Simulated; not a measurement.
Space group Im-3m (No. 229). a = 6.170 Å, b = 6.170 Å, c = 6.170 Å, α = 90.00°, β = 90.00°, γ = 90.00°
```csv
atom,site,symmetry,x,y,z
Ni,2a,m-3m,0.0000,0.0000,0.0000
Hg,8c,.-3m,0.2500,0.2500,0.7500
```

Equation of state of this NiHg4 structure (not necessarily the ground state), with shape and atoms relaxed at each volume where symmetry leaves them free. It has no gap at any of these volumes. Theory: DFT PBE, scalar-relativistic, plane waves, PAW.

Settings: cutoff 420 eV, Γ-centred mesh 8×8×8 on the computed 5-atom cell, Gaussian smearing of 0.10 eV; no spin polarisation.

```csv
V (Å³/atom),E − E(largest V) (meV/atom),P (GPa)
20.669,47.27,10.32
21.373,9.70,6.89
22.078,-14.22,4.09
22.782,-27.05,1.82
23.487,-30.84,-0.01
24.192,-27.50,-1.44
24.896,-18.60,-2.58
25.836,0.00,-3.73
```

Question: Fit a third-order Birch–Murnaghan equation to E(V).

Answer: V0 = 23.49 Å³/atom, B0 = 54 GPa, B0' = 6.6.

Spin-orbit coupling is left out, which matters for the bands of heavy elements.

Wall-clock times with 5 atoms in the input, where recorded: PBE single point (7 runs), 7.8 to 11 s each on one thread (processor not recorded); PBE cell relaxation, 46 s on one thread of Arm Neoverse V2. This isn't a like-for-like benchmark. Some hosts were shared, so the times are rough. The program was a development build.
